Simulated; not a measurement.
# SnS (Herzenbergite): properties at the relaxed cell, part 3 of 4

This session takes SnS (Herzenbergite) and sets out to compute bands, density of states and charges and relax it again with other functionals.

DFT PBE+D3(BJ), scalar-relativistic, plane waves, PAW. Earlier steps stand in the parts before. Steps at another level of theory say so in their titles or inputs.

## Step 4: Relaxing with LDA

The COD cell was measured well above room temperature, so it is larger than a cold one.

The input, input.yaml:

```yaml
crystal:
  lattice:
    - [2.0274464427, -5.6726331106, 0.0]
    - [2.0274464427, 5.6726331106, 0.0]
    - [0.0, 0.0, 4.0613781577]
  atoms:
    - { symbol: Sn, position: [0.8768308788, 0.1231691212, 0.25] }
    - { symbol: Sn, position: [0.1231691212, 0.8768308788, 0.75] }
    - { symbol: S, position: [0.6478333128, 0.3521666872, 0.25] }
    - { symbol: S, position: [0.3521666872, 0.6478333128, 0.75] }
basis:
  ecutwfc: 420
kpoints:
  mp_grid: { grid: [10, 10, 10] }
hamiltonian:
  xc: lda
scf:
  occupations: { method: gaussian, width: 0.02 }
output:
  forces: true
  stress: true
  eigenvalues: true
relax:
  adjacent_minimum: "off"
  f_tol: 0.005
  max_steps: 50
  cell: { stress_tol: 0.05 }
```

On the command line:

```
$ dft run input.yaml --threads 4 --pin off --max-ram 10240MiB --backend cpu --events-out ev --progress --plain --runs-dir out
```

The log of the run:

```text
Warning: RAYON_NUM_THREADS=4 ignored (pool sized by the plan → 4); use --threads N
Engine: dft, x86_64-unknown-linux-gnu
Pseudopotentials: kind: paw
Pseudopotential: Sn, paw, valence charge 14, recommended cutoff 420 eV (normal), Sn.paw
Pseudopotential: S, paw, valence charge 6, recommended cutoff 420 eV (normal), S.paw
Functional definition: SPW92
  exchange = slater_x
  correlation = pw_c
Crystal: 4 atoms, lattice volume = 93.419 Å³
Basis set: ecut = 420 eV, 1829 PW (Γ)
Bands: 24, of which v1, the nominal top of the filled ones, is band 20 counted from 1 (19 counted from 0)
Symmetry: 8 space group operations
Space group: Cmcm (ITA 63), of the structure as read, at distance tolerance 4.5e-5 Å
k-points: 186 of 1000
Non-local potential: Sn, projectors of the file, l = 0: 2, l = 1: 2, l = 2: 2, l = 3: 2
Non-local potential: S, projectors of the file, l = 0: 2, l = 1: 2, l = 2: 2
PAW form: soft (Blöchl's): semilocal exchange-correlation on the pseudo side does not see the compensation charge
PAW frozen core: Sn, regenerated for the run's functional, and the local potential with it (the file was generated under x = pbe(κ = 0.804, μ = 0.2195149727645171), c = pbe(β = 0.06672455060314922))
PAW frozen core: S, regenerated for the run's functional, and the local potential with it (the file was generated under x = pbe(κ = 0.804, μ = 0.2195149727645171), c = pbe(β = 0.06672455060314922))
PAW one-centre angular grid: Sn, 590 points (default); XC on 64 Gauss nodes
PAW one-centre angular grid: S, 110 points (default); XC on 64 Gauss nodes
Initial density: superposition of atomic densities (neutral atoms: chi_scale 0, normalization atom), corrected by the library's trained network
Initial wavefunctions: pseudopotential atomic-orbital guess
Functional: x = slater, c = lda
SCF iter   1: F=—  HF=-13500.010202 eV  |F-HF|=—  |Δ(HF+E_count)|=         —  Δρ=6.78e-3  dr2=4.78e-2  ethr=1.77e-3  ⟨swp⟩=6.8  Hψ=22284  notcnv=0
preconditioner: auto → Resta (q_TF=auto, 2.369 Å⁻¹)  ε∞=3.3  [insulator: Δε(μ)=0.087 eV  Ē_g=16.091 eV  σ=0.020 eV  W_gap=1.00  n_scr=26 (ndim 8)  ℏωp=24.3 eV  f_vac=0.000  D(μ)=0.00/eV (n_scr^D=0)  ε∞_Penn≈3.3]
SCF iter   2: F=—  HF=-13499.993517 eV  |F-HF|=—  |Δ(HF+E_count)|=   1.67e-2  Δρ=2.93e-3  dr2=5.29e-3  ethr=1.19e-4  ⟨swp⟩=2.8  Hψ=7747  notcnv=0
SCF iter   3: F=—  HF=-13499.991570 eV  |F-HF|=—  |Δ(HF+E_count)|=   1.95e-3  Δρ=6.99e-4  dr2=4.18e-4  ethr=1.32e-5  ⟨swp⟩=2.0  Hψ=8927  notcnv=0
SCF iter   4: F=—  HF=-13499.991445 eV  |F-HF|=—  |Δ(HF+E_count)|=   1.26e-4  Δρ=1.93e-4  dr2=2.33e-5  ethr=1.05e-6  ⟨swp⟩=2.0  Hψ=5919  notcnv=0
SCF iter   5: F=—  HF=-13499.991440 eV  |F-HF|=—  |Δ(HF+E_count)|=   4.54e-6  Δρ=2.89e-5  dr2=6.34e-7  ethr=5.81e-8  ⟨swp⟩=2.2  Hψ=6340  notcnv=0
SCF iter   6: F=-13499.991440 eV  HF=-13499.991440 eV  |F-HF|=2.46e-8  |Δ(HF+E_count)|=   8.31e-8  Δρ=6.41e-6  dr2=3.32e-8  ethr=2.50e-10  ⟨swp⟩=6.6  Hψ=21103  notcnv=0
SCF 1 converged in 6 iterations: F = -13499.991440 eV  dr2 = 3.32e-8
relax step   1: F+E_penalty+E_count = -13499.99144019 eV  Δ(F+E_penalty+E_count) = +0.000e0 eV  max|allowed force component| = 1.638e-1 eV/Å  Δτ_max = 0.0000 Å  P = -2.430 GPa  Ω = 93.419 Å³  (6 SCF iters, dr2 threshold 1.00e-7 eV, accepted)
Crystal: 4 atoms, lattice volume = 85.260 Å³
Basis set: ecut = 420 eV, 1677 PW (Γ)
Initial density: handed on by an earlier stage of this run
Initial wavefunctions: those handed on with the density
iter 1 solved again at ethr=3.51e-5 eV; its pass at ethr=3.10e-3 eV (dr2=1.40e-2 eV) is discarded
SCF iter   1: F=—  HF=-13499.987827 eV  |F-HF|=—  |Δ(HF+E_count)|=         —  Δρ=2.67e-3  dr2=1.38e-2  ethr=3.51e-5  ⟨swp⟩=2.1  Hψ=28908  notcnv=0
preconditioner: auto → Resta (q_TF=auto, 2.405 Å⁻¹)  ε∞=3.4  [insulator: Δε(μ)=0.100 eV  Ē_g=16.417 eV  σ=0.020 eV  W_gap=0.65  n_scr=26 (ndim 8)  ℏωp=25.4 eV  f_vac=0.000  D(μ)=0.19/eV (n_scr^D=0)  ε∞_Penn≈3.4]
SCF iter   2: F=—  HF=-13499.984943 eV  |F-HF|=—  |Δ(HF+E_count)|=   2.88e-3  Δρ=1.50e-3  dr2=2.88e-3  ethr=3.45e-5  ⟨swp⟩=2.3  Hψ=6015  notcnv=0
SCF iter   3: F=—  HF=-13499.984208 eV  |F-HF|=—  |Δ(HF+E_count)|=   7.35e-4  Δρ=3.38e-4  dr2=1.60e-4  ethr=7.20e-6  ⟨swp⟩=2.1  Hψ=6083  notcnv=0
SCF iter   4: F=—  HF=-13499.984180 eV  |F-HF|=—  |Δ(HF+E_count)|=   2.74e-5  Δρ=8.67e-5  dr2=7.40e-6  ethr=4.01e-7  ⟨swp⟩=2.4  Hψ=6730  notcnv=0
SCF iter   5: F=-13499.984181 eV  HF=-13499.984181 eV  |F-HF|=6.85e-8  |Δ(HF+E_count)|=   1.20e-7  Δρ=1.81e-5  dr2=2.43e-7  ethr=1.00e-9  ⟨swp⟩=5.6  Hψ=23734  notcnv=0
SCF 2 converged in 5 iterations: F = -13499.984181 eV  dr2 = 2.43e-7
relax step   2: F+E_penalty+E_count = -13499.98418053 eV  Δ(F+E_penalty+E_count) = +7.260e-3 eV  max|allowed force component| = 1.282e-1 eV/Å  Δτ_max = 0.0260 Å  P = +3.143 GPa  Ω = 85.260 Å³  energy of the carried Pulay correction = +1.645e-3 eV  (5 SCF iters, dr2 threshold 4.00e-7 eV, rejected (line search))
Crystal: 4 atoms, lattice volume = 89.896 Å³
Basis set: ecut = 420 eV, 1753 PW (Γ)
iter 1 solved again at ethr=1.37e-5 eV; its pass at ethr=3.10e-3 eV (dr2=5.46e-3 eV) is discarded
SCF iter   1: F=—  HF=-13500.021677 eV  |F-HF|=—  |Δ(HF+E_count)|=         —  Δρ=1.60e-3  dr2=5.29e-3  ethr=1.37e-5  ⟨swp⟩=2.0  Hψ=29791  notcnv=0
preconditioner: auto → Resta (q_TF=auto, 2.384 Å⁻¹)  ε∞=3.3  [insulator: Δε(μ)=0.094 eV  Ē_g=16.253 eV  σ=0.020 eV  W_gap=0.51  n_scr=26 (ndim 8)  ℏωp=24.8 eV  f_vac=0.000  D(μ)=0.12/eV (n_scr^D=0)  ε∞_Penn≈3.3]
SCF iter   2: F=—  HF=-13500.020607 eV  |F-HF|=—  |Δ(HF+E_count)|=   1.07e-3  Δρ=8.90e-4  dr2=1.07e-3  ethr=1.32e-5  ⟨swp⟩=2.3  Hψ=6228  notcnv=0
SCF iter   3: F=—  HF=-13500.020368 eV  |F-HF|=—  |Δ(HF+E_count)|=   2.38e-4  Δρ=2.09e-4  dr2=5.91e-5  ethr=2.66e-6  ⟨swp⟩=2.2  Hψ=5886  notcnv=0
SCF iter   4: F=—  HF=-13500.020363 eV  |F-HF|=—  |Δ(HF+E_count)|=   5.27e-6  Δρ=5.34e-5  dr2=3.08e-6  ethr=1.48e-7  ⟨swp⟩=2.2  Hψ=6135  notcnv=0
SCF iter   5: F=—  HF=-13500.020363 eV  |F-HF|=—  |Δ(HF+E_count)|=   3.27e-8  Δρ=1.47e-5  dr2=2.14e-7  ethr=7.71e-9  ⟨swp⟩=2.1  Hψ=6414  notcnv=0
SCF iter   6: F=—  HF=-13500.020363 eV  |F-HF|=—  |Δ(HF+E_count)|=   2.54e-9  Δρ=3.09e-6  dr2=6.91e-9  ethr=5.36e-10  ⟨swp⟩=2.6  Hψ=7765  notcnv=0
SCF iter   7: F=—  HF=-13500.020363 eV  |F-HF|=—  |Δ(HF+E_count)|=   1.85e-9  Δρ=6.99e-7  dr2=3.91e-10  ethr=1.73e-11  ⟨swp⟩=2.0  Hψ=8039  notcnv=0
SCF iter   8: F=-13500.020363 eV  HF=-13500.020363 eV  |F-HF|=1.82e-12  |Δ(HF+E_count)|=  1.27e-11  Δρ=1.37e-7  dr2=1.25e-11  ethr=1.00e-12  ⟨swp⟩=5.0  Hψ=18101  notcnv=0
SCF 3 converged in 8 iterations: F = -13500.020363 eV  dr2 = 1.25e-11
relax step   3: F+E_penalty+E_count = -13500.02036316 eV  Δ(F+E_penalty+E_count) = -2.892e-2 eV  max|allowed force component| = 2.004e-2 eV/Å  Δτ_max = 0.0068 Å  P = -0.218 GPa  Ω = 89.896 Å³  energy of the carried Pulay correction = +6.923e-4 eV  (8 SCF iters, accepted)
Crystal: 4 atoms, lattice volume = 89.809 Å³
Basis set: ecut = 420 eV, 1745 PW (Γ)
iter 1 solved again at ethr=1.10e-7 eV; its pass at ethr=3.10e-3 eV (dr2=4.41e-5 eV) is discarded
SCF iter   1: F=—  HF=-13500.020587 eV  |F-HF|=—  |Δ(HF+E_count)|=         —  Δρ=2.08e-4  dr2=4.64e-5  ethr=1.10e-7  ⟨swp⟩=2.9  Hψ=26821  notcnv=0
preconditioner: auto → Resta (q_TF=auto, 2.384 Å⁻¹)  ε∞=3.3  [insulator: Δε(μ)=0.087 eV  Ē_g=16.254 eV  σ=0.020 eV  W_gap=0.50  n_scr=26 (ndim 8)  ℏωp=24.8 eV  f_vac=0.000  D(μ)=0.11/eV (n_scr^D=0)  ε∞_Penn≈3.3]
SCF iter   2: F=—  HF=-13500.020576 eV  |F-HF|=—  |Δ(HF+E_count)|=   1.10e-5  Δρ=1.07e-4  dr2=1.03e-5  ethr=1.10e-7  ⟨swp⟩=1.8  Hψ=4785  notcnv=0
SCF iter   3: F=—  HF=-13500.020573 eV  |F-HF|=—  |Δ(HF+E_count)|=   3.24e-6  Δρ=1.85e-5  dr2=4.52e-7  ethr=2.57e-8  ⟨swp⟩=2.4  Hψ=6089  notcnv=0
SCF iter   4: F=-13500.020573 eV  HF=-13500.020573 eV  |F-HF|=4.24e-9  |Δ(HF+E_count)|=   1.18e-7  Δρ=4.42e-6  dr2=1.62e-8  ethr=9.39e-10  ⟨swp⟩=6.4  Hψ=20144  notcnv=0
SCF 4 converged in 4 iterations: F = -13500.020573 eV  dr2 = 1.62e-8
relax step   4: F+E_penalty+E_count = -13500.02057310 eV  Δ(F+E_penalty+E_count) = -2.099e-4 eV  max|allowed force component| = 3.880e-3 eV/Å  Δτ_max = 0.0035 Å  P = -0.146 GPa  Ω = 89.809 Å³  energy of the carried Pulay correction = +7.098e-4 eV  (4 SCF iters, dr2 threshold 3.76e-7 eV, accepted)
Crystal: 4 atoms, lattice volume = 89.473 Å³
iter 1 solved again at ethr=1.14e-7 eV; its pass at ethr=3.10e-3 eV (dr2=4.54e-5 eV) is discarded
SCF iter   1: F=—  HF=-13500.020813 eV  |F-HF|=—  |Δ(HF+E_count)|=         —  Δρ=1.66e-4  dr2=4.27e-5  ethr=1.14e-7  ⟨swp⟩=3.3  Hψ=28783  notcnv=0
preconditioner: auto → Resta (q_TF=auto, 2.386 Å⁻¹)  ε∞=3.3  [insulator: Δε(μ)=0.089 eV  Ē_g=16.261 eV  σ=0.020 eV  W_gap=0.50  n_scr=26 (ndim 8)  ℏωp=24.8 eV  f_vac=0.000  D(μ)=0.11/eV (n_scr^D=0)  ε∞_Penn≈3.3]
SCF iter   2: F=—  HF=-13500.020803 eV  |F-HF|=—  |Δ(HF+E_count)|=   9.76e-6  Δρ=8.72e-5  dr2=6.87e-6  ethr=1.07e-7  ⟨swp⟩=2.0  Hψ=5664  notcnv=0
SCF iter   3: F=—  HF=-13500.020801 eV  |F-HF|=—  |Δ(HF+E_count)|=   1.85e-6  Δρ=1.90e-5  dr2=3.53e-7  ethr=1.72e-8  ⟨swp⟩=2.1  Hψ=5858  notcnv=0
SCF iter   4: F=-13500.020801 eV  HF=-13500.020801 eV  |F-HF|=2.92e-9  |Δ(HF+E_count)|=   6.05e-8  Δρ=3.76e-6  dr2=1.33e-8  ethr=1.79e-10  ⟨swp⟩=6.1  Hψ=21015  notcnv=0
SCF 5 converged in 4 iterations: F = -13500.020801 eV  dr2 = 1.33e-8
relax step   5: F+E_penalty+E_count = -13500.02080133 eV  Δ(F+E_penalty+E_count) = -2.282e-4 eV  max|allowed force component| = 8.014e-3 eV/Å  Δτ_max = 0.0043 Å  P = -0.007 GPa  Ω = 89.473 Å³  energy of the carried Pulay correction = +7.772e-4 eV  (4 SCF iters, dr2 threshold 7.16e-8 eV, accepted)
Crystal: 4 atoms, lattice volume = 89.494 Å³
iter 1 solved again at ethr=8.80e-9 eV; its pass at ethr=3.10e-3 eV (dr2=3.52e-6 eV) is discarded
SCF iter   1: F=—  HF=-13500.020807 eV  |F-HF|=—  |Δ(HF+E_count)|=         —  Δρ=5.45e-5  dr2=3.55e-6  ethr=8.80e-9  ⟨swp⟩=3.2  Hψ=26809  notcnv=0
preconditioner: auto → Resta (q_TF=auto, 2.386 Å⁻¹)  ε∞=3.3  [insulator: Δε(μ)=0.089 eV  Ē_g=16.264 eV  σ=0.020 eV  W_gap=0.50  n_scr=26 (ndim 8)  ℏωp=24.8 eV  f_vac=0.000  D(μ)=0.11/eV (n_scr^D=0)  ε∞_Penn≈3.3]
SCF iter   2: F=—  HF=-13500.020806 eV  |F-HF|=—  |Δ(HF+E_count)|=   9.19e-7  Δρ=2.81e-5  dr2=5.45e-7  ethr=8.80e-9  ⟨swp⟩=2.0  Hψ=5785  notcnv=0
SCF iter   3: F=—  HF=-13500.020806 eV  |F-HF|=—  |Δ(HF+E_count)|=   1.78e-7  Δρ=7.19e-6  dr2=4.23e-8  ethr=1.36e-9  ⟨swp⟩=2.1  Hψ=5768  notcnv=0
SCF iter   4: F=-13500.020806 eV  HF=-13500.020806 eV  |F-HF|=5.97e-10  |Δ(HF+E_count)|=   1.26e-8  Δρ=9.61e-7  dr2=1.04e-9  ethr=1.00e-11  ⟨swp⟩=4.1  Hψ=19890  notcnv=0
SCF 6 converged in 4 iterations: F = -13500.020806 eV  dr2 = 1.04e-9
relax step   6: F+E_penalty+E_count = -13500.02080600 eV  Δ(F+E_penalty+E_count) = -4.674e-6 eV  max|allowed force component| = 9.793e-4 eV/Å  Δτ_max = 0.0014 Å  P = +0.010 GPa  Ω = 89.494 Å³  energy of the carried Pulay correction = +7.730e-4 eV  (4 SCF iters, dr2 threshold 4.01e-9 eV, accepted)
Initial wavefunctions: pseudopotential atomic-orbital guess (no wavefunctions were taken with the density)
iter 1 solved again at ethr=4.95e-7 eV; its pass at ethr=3.10e-3 eV (dr2=1.98e-4 eV) is discarded
SCF iter   1: F=—  HF=-13500.020034 eV  |F-HF|=—  |Δ(HF+E_count)|=         —  Δρ=3.69e-5  dr2=1.67e-7  ethr=4.95e-7  ⟨swp⟩=2.8  Hψ=32821  notcnv=0
eigensolver tolerance schedule: the retry pair's looser diagonalisation over-reported the residual by 1185.19 of it (diagonalisation noise at 0.23 of the residual, at the tolerance the schedule requests for it); recorded, not acted on — ethr = c·dr2/N_el stays at c = 1.0e-1
preconditioner: auto → Resta (q_TF=auto, 2.386 Å⁻¹)  ε∞=3.3  [insulator: Δε(μ)=0.089 eV  Ē_g=16.263 eV  σ=0.020 eV  W_gap=0.50  n_scr=26 (ndim 8)  ℏωp=24.8 eV  f_vac=0.000  D(μ)=0.11/eV (n_scr^D=0)  ε∞_Penn≈3.3]
SCF iter   2: F=—  HF=-13500.020036 eV  |F-HF|=—  |Δ(HF+E_count)|=   1.54e-6  Δρ=1.89e-5  dr2=5.55e-8  ethr=4.17e-10  ⟨swp⟩=2.9  Hψ=9198  notcnv=0
SCF iter   3: F=—  HF=-13500.020036 eV  |F-HF|=—  |Δ(HF+E_count)|=   3.96e-8  Δρ=4.53e-6  dr2=9.45e-9  ethr=1.39e-10  ⟨swp⟩=3.0  Hψ=8387  notcnv=0
SCF iter   4: F=—  HF=-13500.020036 eV  |F-HF|=—  |Δ(HF+E_count)|=  5.71e-10  Δρ=1.04e-6  dr2=4.93e-10  ethr=2.36e-11  ⟨swp⟩=2.0  Hψ=5575  notcnv=0
SCF iter   5: F=-13500.020036 eV  HF=-13500.020036 eV  |F-HF|=3.64e-12  |Δ(HF+E_count)|=  5.09e-11  Δρ=8.70e-8  dr2=4.94e-12  ethr=1.00e-12  ⟨swp⟩=3.8  Hψ=19476  notcnv=0
SCF 7 converged in 5 iterations: F = -13500.020036 eV  dr2 = 4.94e-12
relax step   7: F+E_penalty+E_count = -13500.02003568 eV  Δ(F+E_penalty+E_count) = +7.703e-4 eV  max|allowed force component| = 1.309e-3 eV/Å  Δτ_max = 0.0000 Å  P = +0.010 GPa  Ω = 89.494 Å³  stress off target by 1.26e-2 GPa  SCF on the basis re-selected at this cell (its energy is not comparable with the rows above)  (5 SCF iters)
basis re-selected at this cell: Δ(F+E_penalty+E_count) = +7.703e-4 eV, ΔP = -0.000 GPa vs the last step (what re-selecting the basis moved, of the pressure what is left beyond the Pulay correction that the steps carried, after the strain that the cell walked since its last selection, with what the two solves' SCF thresholds leave and, on support functions, any second-order correction that the steps lacked; it is no measure of the basis error at this ecutwfc). The dense FFT grid was sized anew with the basis: this SCF ran on 40×40×27 points, the steps before it on 45×45×30, so part of this shift can come from that change (see relax.cell in the input reference). This SCF's stress stands 1.26e-2 GPa from its target on what of the cell is left free (relax.cell.stress_tol is 5.00e-2 GPa) and its largest allowed force component is 1.31e-3 eV/Å (relax.f_tol is 5.00e-3 eV/Å): within both
SCF converged after 5 iterations
Free energy (F): -13500.020036 eV
Harris-Foulkes:  -13500.020036 eV  (|F-HF|=3.64e-12)
Internal energy: -13500.020013 eV  (E = F + TS)
E sigma→0 (E₀):  -13500.020024 eV
Entropy (-TS):   -0.000023 eV (-0.006 meV/atom)
Fermi energy:    9.420095 eV
--- Per-component energies (eV) ---
  E_band       = -172.138927
  E_kinetic    = 589.118360
  E_local      = -2017.161497  (includes V_loc(G=0)·N_el)
  E_nonlocal   = 2.672106
  E_hartree    = 1170.423461
  E_xc         = -953.050313
  E_vxc        = -375.373479  (∫ρ·V_xc dr)
  E_paw        = -9121.910404  (= ΣΔE_a)
  E_vpaw       = -712.241338  (= ΣTr[D̂ρ^β])
  E_aug_tail   = 0.000002  (compensation charges beyond the density's cutoff)
  E_ewald      = -3171.267919
  E_core_change = 1.156192  (= ΣΔE_core)
  E_smearing   = -0.000023  (= −TS)
  E_closure    = -0.000000  (closes the sum)
  Σ components = -13500.020036   (vs F -13500.020036, Δ=0.00e0)
--- Forces (eV/Å), atoms counted from 1 ---
  atom   1  Sn     0.00000000    -0.00130860     0.00000000
  atom   2  Sn     0.00000000     0.00130860     0.00000000
  atom   3  S      0.00000000     0.00116447     0.00000000
  atom   4  S      0.00000000    -0.00116447     0.00000000
  max |Σ_I F_I| component: 0.00e0 eV/Å
--- Stress (GPa, compression-positive) ---
        0.012628       0.000000       0.000000
        0.000000       0.005314       0.000000
        0.000000       0.000000       0.012436
  P = ⅓ Tr σ = 0.0101 GPa (0.101 kbar)
--- Band table (eV; the first three rows and the last of 186) ---
  k-point 0: bands = ["-12.1574", "-12.1448", "-12.1296", "-12.1212", "-12.1199", "-12.1159", "-12.0886", "-12.0740", "-12.0689", "-12.0206", "-5.1100", "-3.0266", "3.0808", "3.1631", "4.3912", "5.1252", "5.5415", "6.3831", "6.9951", "8.4433", "12.5236", "13.2420", "13.3809", "14.0162"]
  k-point 1: bands = ["-12.1530", "-12.1438", "-12.1333", "-12.1221", "-12.1182", "-12.1157", "-12.0880", "-12.0728", "-12.0681", "-12.0234", "-5.0445", "-3.0280", "2.7493", "3.2173", "4.1492", "5.3938", "5.6215", "6.4534", "7.1817", "8.3832", "12.5477", "13.0062", "13.4058", "13.6463"]
  k-point 2: bands = ["-12.1417", "-12.1414", "-12.1367", "-12.1274", "-12.1241", "-12.1062", "-12.0870", "-12.0702", "-12.0662", "-12.0314", "-4.8524", "-3.0528", "2.1404", "3.1971", "3.7935", "5.8165", "5.8539", "6.6473", "7.6024", "8.2332", "12.1034", "12.1957", "12.6567", "13.5040"]
  k-point 185: bands = ["-12.1438", "-12.1438", "-12.1325", "-12.1325", "-12.1056", "-12.1056", "-12.0701", "-12.0701", "-12.0538", "-12.0538", "-3.6662", "-3.6662", "0.8718", "0.8718", "6.8288", "6.8288", "7.0872", "7.0872", "8.0132", "8.0132", "11.2060", "11.2060", "11.5067", "11.5067"]
--- Relaxed structure (6 steps of the walk, 5 accepted, 1 SCFs on fresh bases) ---
  F+E_penalty+E_count = -13500.02003568 eV   max|allowed force component| = 1.309e-3 eV/Å   (the final SCF, on the basis selected at the relaxed cell)
  cell:  # Å, volume = 89.4942 Å³
    - [2.001154833430715, -5.588139611857916, 3.1202462142682074e-18]
    - [2.001154833430715, 5.588139611857916, 3.1202462142682375e-18]
    - [6.2504732822430536e-18, 1.0687917686120571e-32, 4.00144695965912]
  atoms:
    - { symbol: Sn, position: [0.8775978099901907, 0.1224021900098094, 0.25] }
    - { symbol: Sn, position: [0.1224021900098094, 0.8775978099901907, 0.75] }
    - { symbol: S, position: [0.6471990184363988, 0.3528009815636012, 0.25] }
    - { symbol: S, position: [0.3528009815636012, 0.6471990184363988, 0.75] }
```

Wall time 33 s (4 threads of Intel Xeon Platinum 8488C (Sapphire Rapids), shared host); peak memory 0.68 GiB.

The steps of the relaxation:

```csv
step,E - E(step 1) (eV/cell),largest force component (eV/Å),pressure (GPa),volume (Å³)
1,0.0000,0.1638,-2.43,93.42
2,0.0073,0.1282,3.14,85.26
3,-0.0289,0.0200,-0.22,89.90
4,-0.0291,0.0039,-0.15,89.81
5,-0.0294,0.0080,-0.01,89.47
6,-0.0294,0.0010,0.01,89.49
7,-0.0286,0.0013,0.01,89.49
```

Step 1 is the start. Step 7 repeats the geometry before it on a plane-wave basis chosen anew for that cell, so its energy need not be comparable with the rows above. Step 2 was tried and not accepted.

Lengths and angles in the start's conventional setting:

|  | before | after | change |
| --- | --- | --- | --- |
| a (Å) | 4.055 | 4.002 | -1.3 % |
| b (Å) | 11.345 | 11.176 | -1.5 % |
| c (Å) | 4.061 | 4.001 | -1.5 % |
| volume (Å³/atom) | 23.35 | 22.37 | -4.2 % |
| shortest distance (Å) | 2.598 | 2.575 | -0.9 % |
| space group (0.01 Å) | Cmcm | Cmcm | same |

Forces and stress were held to the start's 8 operations: a distortion of lower symmetry was not tested.

(Continued in part 4 of 4.)
